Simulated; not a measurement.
Runs of the program on TePd. It takes space group P6_3/mmc (No. 194, hexagonal). The conventional cell has a = 4.152 Å, b = 4.152 Å, c = 5.672 Å, α = 90.00°, β = 90.00°, γ = 120.00°. Te (site symmetry -6m2) is surrounded by 6 Pd at 2.79 Å. Around Pd (site symmetry -3m) lie 6 Te at 2.79 Å and 2 Pd at 2.84 Å.

```csv
task,level,spin,cell,k mesh,cutoff (eV),smearing,points for each segment of the path,gap on the mesh (eV),pressure (GPa),relaxed volume (Å³/atom)
relaxation of cell and atoms,PBE+D4,off,relaxed,7 × 7 × 5,420,fermi-dirac 0.05 eV,-,none,0.0,(a)
single point,PBE,off,as given,7 × 7 × 5,420,gaussian 0.02 eV,-,none,4.7,-
single point,PBE,off,as given,7 × 7 × 5,420,gaussian 0.019 eV,-,none,4.7,-
band structure,r2SCAN,"SOC, no magnetisation",as given,5 × 5 × 4,500,fermi-dirac 0.05 eV,14,none,2.8,-
single point,PBE,off,as given,7 × 7 × 5,420,gaussian 0.013 eV,-,none,4.7,-
single point,PBE,off,as given,7 × 7 × 5,420,gaussian 0.016 eV,-,none,4.7,-
single point,PBE,off,as given,7 × 7 × 5,420,gaussian 0.022 eV,-,none,4.7,-
relaxation of cell and atoms,PBE+D3(BJ),off,relaxed,7 × 7 × 5,420,fermi-dirac 0.05 eV,-,none,0.0,21.19
single point,PBE,off,as given,7 × 7 × 5,420,gaussian 0.021 eV,-,none,4.7,-
single point,PBE,off,as given,7 × 7 × 5,420,gaussian 0.014 eV,-,none,4.7,-
single point,PBE,off,as given,7 × 7 × 5,420,gaussian 0.015 eV,-,none,4.7,-
single point,PBE,off,as given,7 × 7 × 5,420,gaussian 0.025 eV,-,none,4.7,-
```

Alike in all rows: potentials or basis built-in PAW.

Question: Estimate the missing entries.

Answer: (a) 21.32.

Caveats: the plane-wave basis is chosen anew once the cell has moved, so the energies of steps on either side of that aren't comparable (some runs); pairwise dispersion overbinds metals, which lowers pressure and volume (some runs); the PAW data sets come from PBE, with cores solved anew for the run's functional, which leaves a small shift of forces and pressure (some runs).

A k mesh can miss the band edges, and rows without SOC leave out spin-orbit coupling on Pd, Te.

A gap of «none» marks a metal or a gap under the smearing width.

Wall times with 4 atoms in the input: PBE single point (9 runs), 1.1 to 2.6 s each; PBE+D3(BJ) cell relaxation, 4.8 s; PBE+D4 cell relaxation, 5.3 s; r2SCAN band structure with spin-orbit coupling, 84 s. They ran on 2 threads of Arm Neoverse V2 or Intel Xeon 6975P-C (Granite Rapids). Launch command: `dft run input.yaml --threads 2 --pin off --max-ram 5632MiB --backend cpu --events-out ev --progress --plain --runs-dir out`. This isn't a like-for-like benchmark. The hosts were shared with other jobs. The program was a development build.
